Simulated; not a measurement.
The system is TlCl.

```xyz
2
Lattice="3.8340 0.0000 0.0000 0.0000 3.8340 0.0000 0.0000 0.0000 3.8340" Properties=species:S:1:pos:R:3 pbc="T T T"
Tl    0.0000    0.0000    0.0000
Cl    1.9170    1.9170    1.9170
```

```yaml
Program: an electronic-structure code
Task: relaxation of cell and atoms
Functional: PBEsol
Dispersion: D3(BJ)
Potentials_or_basis: built-in PAW
Cutoff: "420 eV (not typed: the program's choice for these potentials)"
k_mesh: 7 × 7 × 7
Occupations: fermi-dirac, width 0.05 eV
Spin: no spin polarisation
```

At the start: volume 28.18 Å³/atom.

**Question.** Where does the relaxation end?

**Answer.** It ends after 5 steps and the volume is 25.47 Å³/atom (-9.6 %); space group Pm-3m (No. 221, to 0.05 Å).

Step by step:
```tsv
step	energy change (eV)	largest force (eV/Å)	volume (Å³)
1	0.0000	0.0000	56.36
2	-0.0370	0.0000	53.48
3	-0.0499	0.0000	51.22
4	-0.0502	0.0000	50.94
5	-0.0495	0.0000	50.94
```

Final structure:
```
Tl Cl
1.0
     3.70705    0.00000    0.00000
     0.00000    3.70705    0.00000
     0.00000    0.00000    3.70705
Tl Cl
1 1
Direct
  0.00000 0.00000 0.00000
  0.50000 0.50000 0.50000
```

Caveat: the plane-wave basis is chosen anew once the cell has moved, so the energies of steps on either side of that aren't comparable; the PAW data sets come from PBE, with cores solved anew for the run's functional, which leaves a small shift of forces and pressure.

Cost: the PBEsol+D3(BJ) cell relaxation behind this (2 atoms in its input) needed 6.5 s of wall time on 2 threads of Intel Xeon at 2.5 GHz (Skylake/Cascade Lake), with a peak memory of 0.34 GiB. The command was `dft run input.yaml --threads 2 --pin off --max-ram 5632MiB --backend cpu --events-out ev --progress --plain --runs-dir out`. The host was shared, so the time is rough. The program was a development build.
